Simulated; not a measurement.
HfPd:

```
CELL_PARAMETERS angstrom
3.30558 0.00000 0.00000
0.00000 3.30558 0.00000
0.00000 0.00000 3.30558
ATOMIC_POSITIONS crystal
Hf 0.00000 0.00000 0.00000
Pd 0.50000 0.50000 0.50000
```

The cell comes from a database or a generator and needn't be the stable form of this composition.

| Quantity | Value |
| --- | --- |
| Program | unnamed code |
| Task | relaxation of cell and atoms |
| Functional | BLYP |
| Dispersion | D4 |
| Potentials or basis | all-electron LAPW, scalar-relativistic |
| Basis error allowed | 0.001 eV/atom |
| k mesh | 8 × 8 × 8 |
| Occupations | fermi-dirac, width 0.05 eV |
| Spin | no spin polarisation |

At the start: volume 18.06 Å³/atom.

**Question.** How do energy, volume and symmetry change on relaxing?

**Answer.** Over 4 steps the energy falls by 6.3 meV/atom and the volume is 18.55 Å³/atom (+2.7 %); space group Pm-3m (No. 221, to 0.05 Å).

The path:
| step | energy change (eV) | largest force (eV/Å) | volume (Å³) |
| --- | --- | --- | --- |
| 1 | 0.0000 | 0.0000 | 36.12 |
| 2 | -0.0125 | 0.0000 | 37.21 |
| 3 | -0.0127 | 0.0000 | 37.10 |
| 4 | -0.0127 | 0.0000 | 37.10 |

Final structure:
```
CELL_PARAMETERS angstrom
3.33524 0.00000 0.00000
0.00000 3.33524 0.00000
0.00000 0.00000 3.33524
ATOMIC_POSITIONS crystal
Hf 0.00000 0.00000 0.00000
Pd 0.50000 0.50000 0.50000
```

The BLYP+D4 cell relaxation behind this (2 atoms in its input) took 46 s on one thread of Intel Xeon Platinum 8488C (Sapphire Rapids), with a peak memory of 0.39 GiB. The command was `dft run input.yaml --threads 1 --pin off --max-ram 3072MiB --backend cpu --events-out ev --progress --plain --runs-dir out`. The host was shared, and the program was a development build.
